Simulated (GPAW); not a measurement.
# InTe in GPAW: the effect of strain uniaxial z

Crystal: InTe.

```
Te In
1.0
     0.00000    3.08000    2.89520
     3.08000    0.00000    2.89520
     3.08000    3.08000    0.00000
Te In
1 1
Direct
  0.50000 0.50000 0.50000
  0.00000 0.00000 0.00000
```

Alike in all runs:

- Program: GPAW 26.7.0
- Task: single point
- Functional: PBE
- Potentials or basis: GPAW PAW data sets (gpaw-data 1.2.1)
- Cutoff: 600 eV
- Basis: pw
- k mesh: 8 × 8 × 8
- Occupations: fermi-dirac, width 0.05 eV
- Spin: no spin polarisation
- Maxiter: 150

```tsv
strain uniaxial z	pressure (GPa)
-0.06	7.1
-0.04	5.3
-0.02	3.8
-0.01	3.2
0	2.6
0.01	2.1
0.02	1.7
0.04	?
0.06	0.3
```

Problem. What does the run with strain uniaxial z 0.04 give?

Solution. Pressure 0.9 GPa.

Worked out: A parabola through the other rows of the pressure, of slope -32.1 GPa per unit of strain uniaxial z there, gives 0.9 GPa, against the run's 0.9.

Caveats: the density grid can change from cell to cell, which puts small steps into energies and stress.

Cost: 9 timed runs behind this (PBE single point; inputs of 2 atoms) took 14 to 37 s of wall time each (median 26 s), on one thread of Arm Neoverse V2. The hosts were shared with other jobs, which can slow a run.
